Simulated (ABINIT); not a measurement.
# YN: single point with WC

The system is YN.

```xyz
2
Lattice="0.0000 2.6480 2.6480 2.6480 0.0000 2.6480 2.6480 2.6480 0.0000" Properties=species:S:1:pos:R:3 pbc="T T T"
Y     0.0000    0.0000    0.0000
N     1.3240    1.3240    1.3240
```

The cell comes from a database or a generator and needn't be the stable form of this composition.

```yaml
Program: ABINIT 10.8.3 (patched build)
Task: single point
Functional: WC
Potentials_or_basis: JTH PAW PBE v2.0
Cutoff: 844 eV
k_mesh: 9 × 9 × 9
Occupations: fermi-dirac, width 0.05 eV
Spin: no spin polarisation
Fine-grid_cutoff: 1442.2 eV
```

| Quantity | Value |
| --- | --- |
| Pressure | -4.4 GPa |
| Band gap on the k mesh | 1.99 eV, indirect (least direct gap 2.25 eV) |
| Valence electrons inside the program's atomic spheres | Y 8.12; N 2.48 |

Levels at points of the mesh, in eV from the valence-band top:
| k point | band 4 | band 5 | band 6 | band 7 | band 8 | band 9 | band 10 | band 11 | band 12 |
| --- | --- | --- | --- | --- | --- | --- | --- | --- | --- |
| (0.00, 0.00, 0.00) | -20.08 | -11.69 | -1.45 | -1.45 | -1.45 | 1.99 | 5.46 | 5.46 | 8.53 |

It took 27 s on 1 thread of Arm Neoverse V2, with other jobs on the host, peak memory 0.13 GiB.

Caveat: the PAW data sets were made with another functional, which shifts forces and pressure a little; an odd mesh through Γ misses points on the zone boundary, where band edges often lie.
